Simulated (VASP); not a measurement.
The system is CaCl2.

```
CELL_PARAMETERS angstrom
6.40524 0.00000 0.00000
0.00000 6.40524 0.00000
0.00000 0.00000 4.18433
ATOMIC_POSITIONS crystal
Ca 0.00000 0.00000 0.00000
Ca 0.50000 0.50000 0.50000
Cl 0.19680 0.80320 0.50000
Cl 0.30320 0.30320 0.00000
Cl 0.80320 0.19680 0.50000
Cl 0.69680 0.69680 0.00000
```

The cell comes from a database or a generator and needn't be the stable form of this composition.

* Program: VASP 6.6.1
* Task: relaxation of cell and atoms
* Functional: BLYP
* Dispersion: D3(BJ)
* Potentials or basis: VASP PAW PBE potentials, release 64 (Ca_sv, Cl)
* Cutoff: 600 eV
* k mesh: 3 × 3 × 5
* Occupations: fermi-dirac, width 0.05 eV
* Spin: no spin polarisation

At the start: pressure -0.9 GPa; volume 28.61 Å³/atom.

Task: Where does the relaxation end?

Result: Over 5 steps the energy falls by 2.6 meV/atom and the volume is 27.81 Å³/atom (-2.8 %); space group P4_2/mnm (No. 136, to 0.05 Å).

The path:
| step | energy change (eV) | largest force (eV/Å) | pressure (GPa) | volume (Å³) |
| --- | --- | --- | --- | --- |
| 1 | 0.0000 | 0.0440 | -0.94 | 171.67 |
| 2 | -0.0141 | 0.0568 | -0.09 | 167.53 |
| 3 | -0.0143 | 0.0587 | 0.04 | 166.97 |
| 4 | -0.0152 | 0.0316 | 0.02 | 166.92 |
| 5 | -0.0155 | 0.0079 | 0.00 | 166.85 |

Final structure:
```
Ca Cl
1.0
     6.32710    0.00000    0.00000
     0.00000    6.32710    0.00000
     0.00000    0.00000    4.16781
Ca Cl
2 4
Direct
  0.00000 0.00000 0.00000
  0.50000 0.50000 0.50000
  0.19787 0.80213 0.50000
  0.30213 0.30213 0.00000
  0.80213 0.19787 0.50000
  0.69787 0.69787 0.00000
```

Caveat: the PAW data sets were made with another functional, which shifts forces and pressure a little.

Run time: the BLYP+D3(BJ) cell relaxation behind this (6 atoms in its input) took 3.9 min of wall time on one MPI rank of Intel Xeon Platinum 8488C (Sapphire Rapids). Launch command: `mpirun -np 1 vasp_std > vasp.out`. The host was shared with other jobs, which can slow a run.
